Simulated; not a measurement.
## Ti2C (R-3m), clamped-ion strain scan

Theory: DFT PBEsol, scalar-relativistic, plane waves, PAW. The runs took a 420 eV cutoff, a Γ-centred 18×18×18 mesh and Gaussian smearing (0.15 eV). No spin polarisation. Energies are free energies at this smearing, counted from the undisturbed cell; pressure is positive in compression.

Zero of the scan (relaxed at this level; it needn't be the usual structure):

```
Ti C
1.0
     1.52640    0.88127    4.77274
    -1.52640    0.88127    4.77274
     0.00000   -1.76254    4.77274
Ti C
2 1
Direct
  0.24582 0.24582 0.24582
  0.75418 0.75418 0.75418
  0.50000 0.50000 0.50000
```

The cell is strained by ε times the Voigt pattern (0, 1, 0, 0, 0, 0) (xx, yy, zz, yz, xz, xy; engineering shear) with fractional coordinates fixed. The cell is metallic on the mesh throughout.

```tsv
ε	ΔE (meV/atom)	stress summed along the pattern (GPa, tension positive)	pressure (GPa)
-0.0400	?	?	9.0
-0.0300	14.3	-12.25	6.6
-0.0200	6.2	-7.93	4.3
0.0000	0.0	-0.02	0.0
0.0100	1.4	3.58	-1.9
0.0300	12.5	10.12	-5.4
0.0400	21.9	?	?
```

**Question.** Give the withheld values.

**Answer.** ΔE (meV/atom) at ε = -0.0400: 25.9; stress summed along the pattern (GPa, tension positive) at ε = -0.0400: -16.82; stress summed along the pattern (GPa, tension positive) at ε = 0.0400: 13.08; pressure (GPa) at ε = 0.0400: -7.0.

Timing: 7 of the runs behind this (PBEsol single point; inputs of 3 atoms) needed 13 s to 1.8 min of wall time each (median 1.7 min), on 1 to 2 threads of Arm Neoverse V2 or Intel Xeon at 2.5 GHz (Skylake/Cascade Lake). Launch command of the longest: `dft run input.yaml --threads 1 --pin off --max-ram 2560MiB --backend cpu --events-out ev --progress --plain --runs-dir out`. The hosts were shared with other jobs. The program was a development build.
